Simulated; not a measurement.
Here is a calculation.

Contents of input.yaml:

```yaml
crystal:
  lattice:
    - [0.0, 2.035, 2.035]
    - [2.035, 0.0, 2.035]
    - [2.035, 2.035, 0.0]
  atoms:
    - { symbol: Au, position: [0.0, 0.0, 0.0] }
kpoints:
  mp_grid: { grid: [11, 11, 11] }
scf:
  occupations: { method: fermi_dirac, width: 0.05 }
hamiltonian:
  xc: blyp
  pseudopotentials: { kind: all_electron, lapw: { basis_error: 0.001 } }
output:
  forces: true
  stress: true
relax:
  f_tol: 0.01
  max_steps: 60
  cell: {}
```

Potentials or basis: all-electron LAPW, scalar-relativistic.

Launch:

```console
$ dft run input.yaml --threads 1 --pin off --max-ram 3072MiB --backend cpu --events-out ev --progress --plain --runs-dir out
```

(1) What does it give for the space group after relaxing (to 0.05 Å)?

(2) Predict the relaxed volume.

Results:

(1) Fm-3m (No. 225).

(2) 19.40 Å³/atom.

Caveat: the volume moved by over 15 %; the volume moved by +15 % from the deposited cell, more than functionals usually miss.

The BLYP cell relaxation behind this took 17 s on one thread of Arm Neoverse V2, with a peak memory of 0.28 GiB. The host was shared with other jobs. The program was a development build.
